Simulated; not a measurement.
Wanted: the native input for a run.

* Task: relaxation of cell and atoms
* Functional: revPBE
* Potentials or basis: built-in PAW
* Cutoff: 420 eV (not typed: the program's choice for these potentials)
* k mesh: 6 × 6 × 5
* Occupations: fermi-dirac, width 0.05 eV
* Spin: no spin polarisation

Crystal: SiO2.

```xyz
9
Lattice="4.9166 0.0000 0.0000 -2.4583 4.2579 0.0000 0.0000 0.0000 5.4316" Properties=species:S:1:pos:R:3 pbc="T T T"
Si    2.3049    0.0000    3.6211
Si    1.3058    2.2618    0.0000
Si   -1.1524    1.9961    1.8105
O     3.2409    0.6154    2.4561
O     2.7632    2.4989    0.6455
O     1.3708    1.1435    4.2666
O     0.3049    1.7589    1.1650
O     0.7826    3.6424    4.7861
O    -1.0875    3.1144    2.9756
```

The cell comes from a database or a generator and needn't be the stable form of this composition.

These files were run (other wordings do the same):

input.yaml

```yaml
crystal:
  lattice:
    - [4.9165578074, 0.0, 0.0]
    - [-2.4582789037, 4.2578639604, 0.0]
    - [0.0, 0.0, 5.4316252501]
  atoms:
    - { symbol: Si, position: [0.46879823, 0.0, 0.6666666667] }
    - { symbol: Si, position: [0.53120177, 0.53120177, 0.0] }
    - { symbol: Si, position: [0.0, 0.46879823, 0.3333333333] }
    - { symbol: O, position: [0.73143979, 0.14453836, 0.4521804] }
    - { symbol: O, position: [0.85546164, 0.58690143, 0.1188470667] }
    - { symbol: O, position: [0.41309857, 0.26856021, 0.7855137333] }
    - { symbol: O, position: [0.26856021, 0.41309857, 0.2144862667] }
    - { symbol: O, position: [0.58690143, 0.85546164, 0.8811529333] }
    - { symbol: O, position: [0.14453836, 0.73143979, 0.5478196] }
hamiltonian:
  xc: revpbe
  pseudopotentials: { kind: paw }
kpoints:
  mp_grid: { grid: [6, 6, 5] }
scf:
  occupations: { method: fermi_dirac, width: 0.05 }
output:
  forces: true
  stress: true
  eigenvalues: true
  write_density: true
  write_potential: true
  elf: true
  volumetric_format: npy
relax:
  f_tol: 0.01
  max_steps: 40
  cell: { stress_tol: 0.05 }
```

Potentials or basis: built-in PAW.

Run with:

```bash
$ dft run input.yaml --threads 4 --pin off --max-ram 11264MiB --backend cpu --events-out ev --progress --plain --runs-dir out
```

Results of the run:

- Relaxed volume: 13.88 Å³/atom
- Relaxed cell: a = 5.089 Å, b = 5.089 Å, c = 5.572 Å, α = 90.00°, β = 90.00°, γ = 120.00°
- Space group after relaxing (to 0.05 Å): P3_221 (No. 154)
- Energy gained by relaxing: 18.8 meV/atom
- Ionic steps: 11
- Pressure after relaxing: 0.0 GPa
- Band gap on the k mesh: 5.73 eV, indirect (least direct gap 6.06 eV)

Caveat: odd divisions of the mesh miss points on the zone boundary, where band edges often lie, so the gap on the mesh can be too wide; the plane-wave basis is chosen anew once the cell has moved, so the energies of steps on either side of that aren't comparable; the pressure holds a Pulay correction of +0.5 GPa for the finite cutoff; the PAW data sets come from PBE, with cores solved anew for the run's functional, which leaves a small shift of forces and pressure.

Wall time 33 s on 4 threads of Arm Neoverse V2 (shared host), peak memory 0.44 GiB.
